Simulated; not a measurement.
LiLuO2 (I4_1/amd) from a database of computed structures at its r2SCAN geometry, run in a plane-wave code at 3 levels of theory. Calculated for a static, non-magnetic cell.

The PBE+SOC input:
```yaml
crystal:
  lattice:
    - [-2.177645901, 2.177645901, 4.9907731633]
    - [2.177645901, -2.177645901, 4.9907731633]
    - [2.177645901, 2.177645901, -4.9907731633]
  atoms:
    - { symbol: Li, position: [0.25, 0.75, 0.5] }
    - { symbol: Li, position: [0.5, 0.5, 0.0] }
    - { symbol: Lu, position: [0.0, 0.0, 0.0] }
    - { symbol: Lu, position: [0.75, 0.25, 0.5] }
    - { symbol: O, position: [0.7748867891, 0.7748867891, 0.0] }
    - { symbol: O, position: [0.2251132109, 0.2251132109, 0.0] }
    - { symbol: O, position: [0.5248867891, 0.0248867891, 0.5] }
    - { symbol: O, position: [0.9751132109, 0.4751132109, 0.5] }
kpoints:
  mp_grid: { grid: [8, 8, 8] }
  band_path:
    path:
      - [0.0, 0.0, 0.0]
      - [0.0, 0.0, 0.5]
      - [0.25, 0.25, 0.25]
      - [0.0, 0.5, 0.0]
      - [0.5, 0.5, -0.5]
      - [0.2975969222, 0.7024030778, -0.2975969222]
      - [-0.2975969222, 0.2975969222, 0.2975969222]
      - [-0.0951938445, 0.0951938445, 0.5]
      - [0.5, 0.5, -0.0951938445]
    npoints: 1
hamiltonian:
  xc: pbe
scf:
  occupations: { method: fixed }
  n_extra_bands: 12
magnetization:
  noncollinear: true
  spin_orbit: true
output:
  forces: true
  stress: true
  eigenvalues: true
```

Main results, then, where recorded, the levels near the gap in eV from the Fermi energy (columns number the bands from 0), one row a point of the path (Γ, X, P, N, M, S, S₀, R, G):
```
Crystal: 8 atoms, lattice volume = 94.668 Å³
Symmetry: 16 space group operations + 16 with time reversal
Magnetic group: BNS 141.552 (UNI 1212)
```
```
Basis set: ecut = 420 eV, 1841 PW (Γ)
k-points: 59 of 512
SCF converged after 10 iterations
Free energy (F): -32191.633963 eV
Fermi energy:    9.899084 eV
--- Forces (eV/Å), atoms counted from 1 ---
  atom   1  Li      0.00000      0.00000      0.00000
  atom   2  Li      0.00000      0.00000      0.00000
  atom   3  Lu      0.00000      0.00000      0.00000
  atom   4  Lu      0.00000      0.00000      0.00000
  atom   5  O       0.00000      0.00000    -0.07499
  atom   6  O       0.00000      0.00000      0.07499
  atom   7  O       0.00000      0.00000    -0.07499
  atom   8  O       0.00000      0.00000      0.07499
--- Stress (GPa, compression-positive) ---
        3.239839       0.000000       0.000000
        0.000000       3.239839       0.000000
        0.000000       0.000000       3.244985
  P = ⅓ Tr σ = 3.2416 GPa (32.416 kbar)
```
```tsv
band_72	band_73	band_74	band_75	band_76	band_77	band_78	band_79	band_80	band_81	band_82	band_83	band_84	band_85
-0.478	-0.478	-0.271	-0.271	-0.039	-0.039	0.000	0.000	3.845	3.845	4.391	4.391	5.975	5.975
-0.995	-0.995	-0.995	-0.995	-0.661	-0.661	-0.661	-0.661	5.999	5.999	5.999	5.999	6.919	6.919
-0.932	-0.932	-0.852	-0.852	-0.755	-0.755	-0.750	-0.750	5.686	5.686	5.693	5.693	7.057	7.057
-0.950	-0.950	-0.764	-0.764	-0.498	-0.498	-0.199	-0.199	5.408	5.408	5.697	5.697	6.224	6.224
-0.592	-0.592	-0.592	-0.592	-0.122	-0.122	-0.122	-0.122	4.657	4.657	4.657	4.657	5.372	5.372
-0.810	-0.810	-0.760	-0.760	-0.602	-0.602	-0.210	-0.210	5.079	5.079	5.594	5.594	6.295	6.295
-0.810	-0.810	-0.760	-0.760	-0.602	-0.602	-0.210	-0.210	5.079	5.079	5.594	5.594	6.295	6.295
-1.026	-1.026	-0.937	-0.937	-0.677	-0.677	-0.644	-0.644	5.851	5.851	5.868	5.868	6.888	6.888
-1.026	-1.026	-0.937	-0.937	-0.677	-0.677	-0.644	-0.644	5.851	5.851	5.868	5.868	6.888	6.888
```

The PBE+SOC gap is direct at Γ: 3.85 eV.

Question: In the first input these blocks are replaced (the band path and keys that only write files left aside):
```yaml
hamiltonian:
  xc: r2scan
scf:
  occupations: { method: fixed }
  n_extra_bands: 6
```
(magnetization left out)
What comes out?

Answer:
```
Basis set: ecut = 500 eV, 2395 PW (Γ)
k-points: 59 of 512
SCF converged after 8 iterations
Free energy (F): -32187.047763 eV
Fermi energy:    9.422473 eV
--- Forces (eV/Å), atoms counted from 1 ---
  atom   1  Li      0.00000      0.00000      0.00000
  atom   2  Li      0.00000      0.00000      0.00000
  atom   3  Lu      0.00000      0.00000      0.00000
  atom   4  Lu      0.00000      0.00000      0.00000
  atom   5  O       0.00000      0.00000    -0.00163
  atom   6  O       0.00000      0.00000      0.00163
  atom   7  O       0.00000      0.00000    -0.00163
  atom   8  O       0.00000      0.00000      0.00163
--- Stress (GPa, compression-positive) ---
        0.008438       0.000000       0.000000
        0.000000       0.008438       0.000000
        0.000000       0.000000       0.021148
  P = ⅓ Tr σ = 0.0127 GPa (0.127 kbar)
```
```tsv
band_36	band_37	band_38	band_39	band_40	band_41	band_42
-0.642	-0.211	0.000	0.000	4.622	5.066	6.722
-1.268	-1.268	-0.641	-0.641	6.757	6.757	7.695
-0.986	-0.986	-0.759	-0.759	6.450	6.450	7.854
-1.148	-0.933	-0.459	-0.209	6.087	6.428	6.936
-0.689	-0.689	-0.106	-0.106	5.315	5.315	6.054
-0.994	-0.860	-0.603	-0.216	5.752	6.303	7.010
-0.994	-0.860	-0.603	-0.216	5.752	6.303	7.010
-1.227	-1.227	-0.665	-0.665	6.596	6.596	7.673
-1.227	-1.227	-0.665	-0.665	6.596	6.596	7.673
```
r2SCAN gives a direct gap of 4.62 eV at Γ. The mean stress is close to zero (0.01 GPa).

PBE0. Against the first input these blocks differ (the band path and keys that only write files left aside):
```yaml
kpoints:
  mp_grid: { grid: [6, 6, 6] }
hamiltonian:
  xc: pbe0
scf:
  occupations: { method: fixed }
  n_extra_bands: 6
```
(magnetization left out)

```
Basis set: ecut = 420 eV, 1841 PW (Γ)
k-points: 30 of 216
hybrid outer 1: dexx = +5.180e-2 eV, tail = 1.16e-3 eV
hybrid outer 2: dexx = +4.546e-6 eV, tail = 4.67e-7 eV, Δε = 1.00e-2 eV, ΔF = 3.80e-3 eV/Å
hybrid outer 3: dexx = +2.743e-9 eV, tail = 1.25e-9 eV, Δε = 1.01e-4 eV, ΔF = 3.34e-5 eV/Å
hybrid SCF converged: 3 outer / 14 inner (+3 warm-up)
Free energy (F): -32152.638263 eV
Fermi energy:    7.915380 eV
--- Forces (eV/Å), atoms counted from 1 ---
  atom   1  Li      0.00000      0.00000      0.00000
  atom   2  Li      0.00000      0.00000      0.00000
  atom   3  Lu      0.00000      0.00000      0.00000
  atom   4  Lu      0.00000      0.00000      0.00000
  atom   5  O       0.00000      0.00000    -0.00708
  atom   6  O       0.00000      0.00000      0.00708
  atom   7  O       0.00000      0.00000    -0.00708
  atom   8  O       0.00000      0.00000      0.00708
--- Stress (GPa, compression-positive) ---
        0.813069       0.000000       0.000000
        0.000000       0.813069       0.000000
        0.000000       0.000000       1.383546
  P = ⅓ Tr σ = 1.0032 GPa (10.032 kbar)
```
```tsv
band_36	band_37	band_38	band_39	band_40	band_41	band_42
-0.746	-0.178	0.000	0.000	6.615	7.273	9.055
-1.540	-1.540	-0.343	-0.343	8.874	8.874	9.979
-1.021	-1.021	-0.447	-0.447	8.540	8.540	10.238
-1.455	-0.955	-0.417	-0.230	8.374	8.629	9.140
-0.802	-0.802	-0.087	-0.087	7.517	7.517	8.327
-1.118	-0.940	-0.671	-0.236	7.995	8.528	9.332
-1.118	-0.940	-0.671	-0.236	7.995	8.528	9.332
-1.462	-1.462	-0.421	-0.421	8.753	8.753	9.946
-1.462	-1.462	-0.421	-0.421	8.753	8.753	9.946
```

With PBE0 the gap is 6.61 eV and direct, at Γ. The mean pressure at these positions is +1.0 GPa, compression counted positive. The stress of a hybrid is loosely converged here.

Small level splittings and stresses of the hybrids carry the error of their coarser meshes.

Totals of different functionals, or with and without spin-orbit coupling, can't be compared.

Only the levels marked +SOC include spin-orbit coupling.

Cost: 6 timed runs behind this (inputs of 8 atoms) took 8.2 s to 3.7 min of wall time each (median 43 s), on 4 threads of Arm Neoverse V2. For example: PBE band structure, 8.2 s; r2SCAN single point, 11 s; r2SCAN relaxation, 43 s; PBE relaxation, 43 s; PBE0 single point, 3.7 min. Launch command: `dft run input.yaml --threads 4 --pin off --max-ram 5529MiB --backend cpu --events-out ev --progress --plain --runs-dir out`. The times give a sense of scale, and aren't a controlled comparison. The hosts were shared, and the program was a development build.
